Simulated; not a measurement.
The system is TiRh.

```xyz
2
Lattice="3.1152 0.0000 0.0000 0.0000 3.1152 0.0000 0.0000 0.0000 3.1152" Properties=species:S:1:pos:R:3 pbc="T T T"
Rh    0.0000    0.0000    0.0000
Ti    1.5576    1.5576    1.5576
```

The cell comes from a database or a generator and needn't be the stable form of this composition.

| Quantity | Value |
| --- | --- |
| Program | unnamed code |
| Task | relaxation of cell and atoms |
| Functional | PBEsol |
| Potentials or basis | built-in PAW |
| Cutoff | 420 eV (not typed: the program's choice for these potentials) |
| k mesh | 9 × 9 × 9 |
| Occupations | fermi-dirac, width 0.05 eV |
| Spin | no spin polarisation |

At the start: volume 15.12 Å³/atom.

Where does the relaxation end?

It ends after 5 steps and the volume is 14.49 Å³/atom (-4.1 %); space group Pm-3m (No. 221, to 0.05 Å).

The path:
| step | energy change (eV) | largest force (eV/Å) | volume (Å³) |
| --- | --- | --- | --- |
| 1 | 0.0000 | 0.0000 | 30.23 |
| 2 | -0.0032 | 0.0000 | 27.86 |
| 3 | -0.0326 | 0.0000 | 29.06 |
| 4 | -0.0327 | 0.0000 | 28.98 |
| 5 | -0.0324 | 0.0000 | 28.98 |

Final structure:
```
Rh Ti
1.0
     3.07165    0.00000    0.00000
     0.00000    3.07165    0.00000
     0.00000    0.00000    3.07165
Rh Ti
1 1
Cartesian
  0.0000 0.0000 0.0000
  1.5358 1.5358 1.5358
```

Caveat: the plane-wave basis is chosen anew once the cell has moved, so the energies of steps on either side of that aren't comparable; the PAW data sets come from PBE, with cores solved anew for the run's functional, which leaves a small shift of forces and pressure.

Time and hardware: the PBEsol cell relaxation behind this (2 atoms in its input) took 4.5 s on 2 threads of Arm Neoverse V1, with a peak memory of 0.32 GiB. Launch command: `dft run input.yaml --threads 2 --pin off --max-ram 5632MiB --backend cpu --events-out ev --progress --plain --runs-dir out`. The host was shared with other jobs. The program was a development build.
